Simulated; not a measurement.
# Rb3Sb: the cell at several levels of theory

An exercise on one series of results from a longer session: the logs are not shown, and one member is left open.

Program: an electronic-structure code. PAW datasets, plane waves, zero pressure. The values are computed, spin-unpolarised, and not measurements.

**The system as given**

It is hexagonal, P6_3/mmc (No. 194); a = 6.375 Å, c = 11.267 Å in the conventional setting, 49.57 Å³ an atom. Rb has 3 Sb at 3.68 Å and 6 Rb at 4.14 Å; Rb has 4 Sb at 3.74–4.14 Å and 7 Rb at 3.78–4.14 Å; Sb has 11 Rb at 3.68–4.14 Å.

The structure in full:

```cif
data_structure
_symmetry_space_group_name_H-M 'P6_3/mmc'
_symmetry_Int_Tables_number 194
_cell_length_a 6.3752
_cell_length_b 6.3752
_cell_length_c 11.2666
_cell_angle_alpha 90.000
_cell_angle_beta 90.000
_cell_angle_gamma 120.000
_cell_volume 396.56
loop_
_atom_site_label
_atom_site_type_symbol
_atom_site_symmetry_multiplicity
_atom_site_Wyckoff_symbol
_atom_site_fract_x
_atom_site_fract_y
_atom_site_fract_z
_atom_site_occupancy
Rb1 Rb 2 b 0.00000 0.00000 0.25000 1
Rb2 Rb 4 f 0.33333 0.66667 0.58234 1
Sb1 Sb 2 c 0.33333 0.66667 0.25000 1
```

The first run:

The input, input.yaml:

```yaml
crystal:
  lattice:
    - [6.3752123316, 0.0, 0.0]
    - [-3.1876061658, 5.5210958337, 0.0]
    - [0.0, 0.0, 11.26663369]
  atoms:
    - { symbol: Rb, position: [0.0, 0.0, 0.25] }
    - { symbol: Rb, position: [0.0, 0.0, 0.75] }
    - { symbol: Rb, position: [0.33333333, 0.66666667, 0.58233995] }
    - { symbol: Rb, position: [0.66666667, 0.33333333, 0.08233995] }
    - { symbol: Rb, position: [0.66666667, 0.33333333, 0.41766005] }
    - { symbol: Rb, position: [0.33333333, 0.66666667, 0.91766005] }
    - { symbol: Sb, position: [0.33333333, 0.66666667, 0.25] }
    - { symbol: Sb, position: [0.66666667, 0.33333333, 0.75] }
kpoints:
  mp_grid: { grid: [6, 6, 2] }
hamiltonian:
  xc: pbe
scf:
  occupations: { method: fermi_dirac, width: 0.02 }
relax:
  f_tol: 0.005
  cell: {}
```

Run with:

```
dft run input.yaml --threads 2 --pin off --max-ram 29491MiB --backend cpu --events-out ev --progress --plain --runs-dir out
```

Steps of the session up to this table: Relaxation with PBE; r2SCAN: cell and atoms; Relaxation with PBEsol; Relaxing with LDA.

One of the session's tables, all rows but one given; the rest of the session is left out.

```
 level  a (Å)   c (Å)  volume (Å³/atom)
   PBE  6.420  11.383            50.786
r2SCAN      ?       ?                 ?
PBEsol  6.285  11.125            47.575
   LDA  6.146  10.861            44.404
```

**Question.** Estimate the row for r2SCAN.

As computed: a (Å): 6.364; c (Å): 11.246; volume (Å³/atom): 49.307. In the column «a (Å)» it lies between PBEsol (6.285) and PBE (6.420).

The volume runs from LDA (least) to PBE (most), a spread of 14.4 %, or 4.6 % in length if all axes shared it alike.

Wall-clock times with 8 atoms in the input: PBE relaxation, 41 s; PBEsol relaxation, 44 s; LDA relaxation, 47 s; r2SCAN relaxation, 97 s. They ran on 2 threads of AMD EPYC 7R13 (Zen 3). The times give a sense of scale, and aren't a controlled comparison. The hosts were shared, and the program was a development build.
